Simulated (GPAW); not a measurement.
Set up this calculation in GPAW 26.7.0, as an ASE script.

| Quantity | Value |
| --- | --- |
| Task | relaxation of cell and atoms |
| Functional | PBEsol |
| Dispersion | D3(BJ) |
| Potentials or basis | PAW data sets generated in the run's folder for this functional |
| Cutoff | 600 eV |
| Basis | pw |
| k mesh | 7 × 7 × 4 |
| Occupations | fermi-dirac, width 0.05 eV |
| Spin | no spin polarisation |
| Maxiter | 150 |
| Optimizer | BFGS |
| Fmax | 0.02 eV/Å |
| Max steps | 60 |
| Convergence | density=1e-05 forces=0.0001 |

The system is Sb.

```xyz
2
Lattice="3.3545 0.0000 0.0000 -1.6773 2.9051 0.0000 0.0000 0.0000 5.4702" Properties=species:S:1:pos:R:3 pbc="T T T"
Sb    1.6773    0.9684    4.1026
Sb    0.0000    1.9367    1.3675
```

This isn't the form of Sb at room conditions, which is rhombohedral.

The input as run:

run.py

```python
from ase import Atoms
from ase.calculators.mixing import SumCalculator
from ase.filters import FrechetCellFilter
from ase.io import write
from ase.optimize import BFGS
from dftd3.ase import DFTD3
from gpaw import GPAW, PW, setup_paths

setup_paths.insert(0, '.')

atoms = Atoms(['Sb', 'Sb'],
              cell=[[3.3545324186, 0.0, 0.0],
                    [-1.6772662093, 2.9051102923, 0.0],
                    [0.0, 0.0, 5.47016065]],
              scaled_positions=[[0.6666666667, 0.3333333333, 0.75],
                                [0.3333333333, 0.6666666667, 0.25]],
              pbc=True)

calc = GPAW(mode=PW(600),
            xc='PBEsol',
            kpts={'size': (7, 7, 4), 'gamma': True},
            occupations={'name': 'fermi-dirac', 'width': 0.05},
            nbands=25,
            convergence={'density': 1e-05, 'forces': 0.0001},
            maxiter=150,
            txt='gpaw.txt')
atoms.calc = SumCalculator([calc, DFTD3(method='pbesol', damping='d3bj')])
opt = BFGS(FrechetCellFilter(atoms), trajectory='relax.traj', logfile='-')
done = opt.run(fmax=0.02, steps=60)
calc.write('gs.gpw')
write('result.traj', atoms)
print('Converged:', done)
print('Cell:', atoms.cell.cellpar().round(4))
print('Volume:', round(atoms.get_volume(), 4))
print(atoms.get_scaled_positions().round(5))
```

Potentials or basis: PAW data sets generated in the run's folder for this functional, pw.

Command:

```sh
$ gpaw-setup -f PBEsol Sb
$ OMP_NUM_THREADS=1 python run.py
```

Results of the run:

| Item | Value |
| --- | --- |
| Relaxed volume | 24.75 Å³/atom |
| Relaxed cell | a = 3.287 Å, b = 3.287 Å, c = 5.290 Å, α = 90.00°, β = 90.00°, γ = 120.00° |
| Space group after relaxing (to 0.05 Å) | P6_3/mmc (No. 194) |
| Energy gained by relaxing | 32.4 meV/atom |
| Ionic steps | 6 |
| Pressure after relaxing | 0.0 GPa |
| Band gap on the k mesh | none (metal or under the smearing width) |
| Dispersion energy per atom | -0.553 eV |

Caveat: the real-space grid changes only in steps as the cell moves; pairwise dispersion overbinds metals, which lowers pressure and volume.

Run time: 97 s on 1 thread of Arm Neoverse V1, with other jobs on the host, peak memory 0.28 GiB.
